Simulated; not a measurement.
Runs of the program on Fe. The typed cell holds 1 atom: a = 2.482 Å, b = 2.514 Å, c = 2.525 Å, α = 60.17°, β = 60.18°, γ = 58.97°. This isn't the form of Fe at room conditions, which is bcc.

```tsv
task	level	cell	k mesh	cutoff (eV)	mesh quality	gap on the mesh (eV)	pressure (GPa)	moment (μB)
projected density of states	PBEsol	cell sheared at random, sigma 0.01, atoms nudged by 0.01 Å	7 × 7 × 7	420	coarse	none	(b)	1.28
projected density of states	r2SCAN	cell sheared at random, sigma 0.01, atoms nudged by 0.01 Å	7 × 7 × 7	500	coarse	none	20.8	2.74
projected density of states	BLYP	cell sheared at random, sigma 0.01, atoms nudged by 0.01 Å	7 × 7 × 7	420	coarse	none	1.0	1.28
projected density of states	PBE	cell sheared at random, sigma 0.01, atoms nudged by 0.01 Å	7 × 7 × 7	420	coarse	none	-8.4	1.29
projected density of states	LDA	cell sheared at random, sigma 0.01, atoms nudged by 0.01 Å	7 × 7 × 7	420	coarse	none	-29.0	1.08
projected density of states	revPBE	cell sheared at random, sigma 0.01, atoms nudged by 0.01 Å	7 × 7 × 7	420	coarse	none	(a)	1.29
projected density of states	RPBE	cell sheared at random, sigma 0.01, atoms nudged by 0.01 Å	7 × 7 × 7	420	coarse	none	-2.8	1.29
```

Alike in all rows: potentials or basis built-in PAW; spin collinear, ferromagnetic start; smearing fermi-dirac 0.05 eV.

Question: Fill in the values left out.

Answer: (a) -4.3; (b) -18.6.

Caveats: all runs use coarse meshes; the PAW data sets come from PBE, with cores solved anew for the run's functional, which leaves a small shift of forces and pressure (some runs); the magnetic or orbital state may not be the lowest (some runs); the pressure on the cell as given is tens of GPa (some runs).

A gap of «none» marks a metal or a gap under the smearing width.

Timing: 7 timed runs behind this took 16 to 19 s of wall time each (median 18 s), on 2 threads of Arm Neoverse V1. Launch command: `dft run input.yaml --threads 2 --pin off --max-ram 5632MiB --backend cpu --events-out ev --progress --plain --runs-dir out`. The hosts were shared, and the program was a development build.
